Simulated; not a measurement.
Computed with an electronic-structure code, DFT PBE, scalar-relativistic, plane waves, PAW. Settings: cutoff 420 eV, Γ-centred meshes spaced at most about 0.3 Å⁻¹, and about 0.25 Å⁻¹ or finer for metals (2π included), Gaussian smearing. No spin polarisation in the final relaxations.

All energies are static (0 K, no zero-point motion). Lower structures may exist.

Task: Which of these relaxed structures of NbB₂ is the lowest in energy?
1.

```
CELL_PARAMETERS angstrom
3.01953 0.00000 0.00000
-1.50976 2.61499 0.00000
0.00000 0.00000 7.69469
ATOMIC_POSITIONS crystal
Nb 0.33333 0.66667 0.00000
Nb 0.00000 0.00000 0.50000
B 0.33333 0.66667 0.29086
B 0.33333 0.66667 0.70914
B 0.66667 0.33333 0.74863
B 0.66667 0.33333 0.25137
```

2.

```
CELL_PARAMETERS angstrom
3.10883 0.00000 0.00000
-1.55441 2.69232 0.00000
0.00000 0.00000 3.32735
ATOMIC_POSITIONS crystal
Nb 0.00000 0.00000 0.00000
B 0.33333 0.66667 0.50000
B 0.66667 0.33333 0.50000
```

Result: 2. It has the AlB2 type, space group P6/mmm (No. 191); the next, 1, with space group P-6m2 (No. 187), lies 0.38 eV/atom higher. Counting B atoms around Nb (those within 1.25 times the shortest such distance or 1.15 times the sum of covalent radii; a plus sign parts nearer from farther groups; a slash parts the counts of unlike sites), the lowest has Nb 12 and the next has Nb 2+6/6+6. The lowest and the next both hold B–B nets.

The P6/mmm cell at 9.3 Å³/atom was relaxed from a cell as deposited in COD. Cells relaxed within their symmetry can be saddle points. Some structure types and database cells were kept out of the candidates from the start, so a known form may be missing.

Timing: of two of the runs behind this (PBE cell relaxation; inputs of 3 to 6 atoms), the shorter needed 14 s of wall time and the longer 27 s, on one thread of Intel Xeon 6975P-C (Granite Rapids). Launch command: `dft run input.yaml --threads 1 --pin off --max-ram 2560MiB --backend cpu --events-out ev --progress --plain --runs-dir out`. The hosts were shared, and the program was a development build.
